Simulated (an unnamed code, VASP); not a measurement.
AgI (Iodargyrite) in VASP and in the unnamed code

INCAR

```
SYSTEM = AgI
PREC     = Accurate       ! precision mode
ENCUT    = 520            ! plane-wave cutoff, eV
EDIFF    = 1E-7           ! SCF threshold, eV
ISMEAR   = -1             ! smearing method
SIGMA    = 0.05           ! smearing width, eV
LREAL    = .False.        ! projectors in reciprocal space
LASPH    = .True.         ! aspherical terms in the spheres
NELM     = 60             ! most SCF steps
ALGO     = Normal         ! electronic algorithm
ISIF     = 2              ! what is computed and relaxed
LWAVE    = .False.        ! write WAVECAR
LCHARG   = .True.         ! write CHGCAR
GGA      = PE             ! functional
LELF     = .True.         ! ELF
LVHAR    = .True.       
NBANDS   = 26             ! bands
```

Contents of KPOINTS:

```
regular mesh
0
Gamma
  7 7 4
  0 0 0
```

POSCAR

```
AgI
1.0
    4.5900000000      0.0000000000      0.0000000000
   -2.2950000000      3.9750566034      0.0000000000
    0.0000000000      0.0000000000      7.5200000000
I Ag
2 2
Direct
    0.3471290000      0.6715370000      0.4969410000
    0.6666270000      0.3335060000      0.0005400000
    0.3312160000      0.6698200000      0.1282810000
    0.6665010000      0.3286790000      0.6281660000
```

File input.yaml:

```yaml
crystal:
  lattice:
    - [4.59, 0.0, 0.0]
    - [-2.295, 3.9750566034, 0.0]
    - [0.0, 0.0, 7.52]
  atoms:
    - { symbol: I, position: [0.347129, 0.671537, 0.496941] }
    - { symbol: I, position: [0.666627, 0.333506, 0.00054] }
    - { symbol: Ag, position: [0.331216, 0.66982, 0.128281] }
    - { symbol: Ag, position: [0.666501, 0.328679, 0.628166] }
hamiltonian:
  xc: pbe
  pseudopotentials: { kind: paw }
kpoints:
  mp_grid: { grid: [7, 7, 4] }
scf:
  occupations: { method: fermi_dirac, width: 0.05 }
output:
  forces: true
  stress: true
  eigenvalues: true
```

Change from the starting cell: atoms moved at random, drawn with an rms of 0.05 Å.

Alike in both runs: task single point; functional PBE; k mesh 7 × 7 × 4; occupations fermi-dirac, width 0.05 eV; no spin polarisation.

|  | VASP | unnamed code |
| --- | --- | --- |
| version | VASP 6.6.1 | unnamed code |
| potentials or method | VASP PAW PBE potentials, release 64 (I, Ag) | unnamed-code PAW |
| plane-wave cutoff (eV) | 520 | 420 |
| valence electrons in the cell | 36 | 72 |

VASP gave:

- gap on the k mesh at the Fermi level (eV): 1.37
- least direct gap on the mesh (eV): 1.37
- pressure (GPa): 1.8
- largest component of the traceless stress (GPa): 0.39
- rms of the force components (eV/Å): 0.076

Problem. Which values does the unnamed code return?

Solution. gap on the k mesh at the Fermi level (eV): 1.36; least direct gap on the mesh (eV): 1.36; pressure (GPa): 1.8; largest component of the traceless stress (GPa): 0.39; rms of the force components (eV/Å): 0.077.

Atom by atom the forces differ by 0.001 eV/Å (rms over components). The two sets of potentials don't hold the same shells in valence.

Caveats: spin-orbit coupling is left out, which moves the levels of the heavy elements; odd divisions of the mesh miss points on the zone boundary, where band edges often lie, so the gap on the mesh can be too wide (unnamed code).

Time and hardware:

|  | VASP | unnamed code |
| --- | --- | --- |
| wall time | not given | 39 s |
| run on | 1 core | 1 thread |
| processor | AMD EPYC 9R45 (Zen 5) | Intel Xeon at 2.3 GHz |
| launch command | `mpirun -np 1 vasp_std > vasp.out` | `dft run input.yaml --threads 1 --pin off --max-ram 3584MiB --backend cpu --events-out ev --progress --plain --runs-dir out` |

Each run was timed once on a shared host, so it is rough. A time includes anything else that the run computed. The unnamed code was a development build.
